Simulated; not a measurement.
## YP

```
Y P
1.0
     0.00000    2.83100    2.83100
     2.83100    0.00000    2.83100
     2.83100    2.83100    0.00000
Y P
1 1
Direct
  0.50000 0.50000 0.50000
  0.00000 0.00000 0.00000
```

Atom numbers follow the list: Y1, P2.

The cell is COD entry 1537922, as deposited and not checked against the literature; nothing was relaxed.

Methods: DFT, PBE, all-electron LAPW, scalar-relativistic; DFT, PBE, PAW with the program's default frozen-core files, scalar-relativistic.

For LAPW: a Γ-centred 10×10×10 k mesh, Fermi–Dirac smearing of 0.05 eV, basis error target 1 meV/atom, no spin polarisation. PAW takes a cutoff of 420 eV at this cell. The runs share mesh, smearing and spin set-up. Values come from LAPW unless marked.

| Quantity | Value |
| --- | --- |
| Density of states at the Fermi level (0.2 eV bin) | 0.14 states/eV per cell |
| Band gap | none: bands cross the Fermi level, a metal |
| Volume per atom | 22.69 Å³ |

Predict this quantity. Löwdin charges (with 0.04 e of the cell spilling out of the atomic basis, so their sizes and signs hang on that basis).

Y1 0.56, P2 -0.52 e.

Bader charges (from the PAW run): what does the calculation give?

Y1 +1.76, P2 -1.76 e.

Pressure at this cell: what does the calculation give?

0.38 GPa.

Timing: of two timed runs behind this (inputs of 2 atoms), the shorter took 12 s of wall time and the longer 13 s, on one thread (processor not recorded). Launch command: `dft run input.yaml --threads 1 --pin off --max-ram 2048MiB --backend cpu --events-out ev --progress --plain --runs-dir out`. The program was a development build.
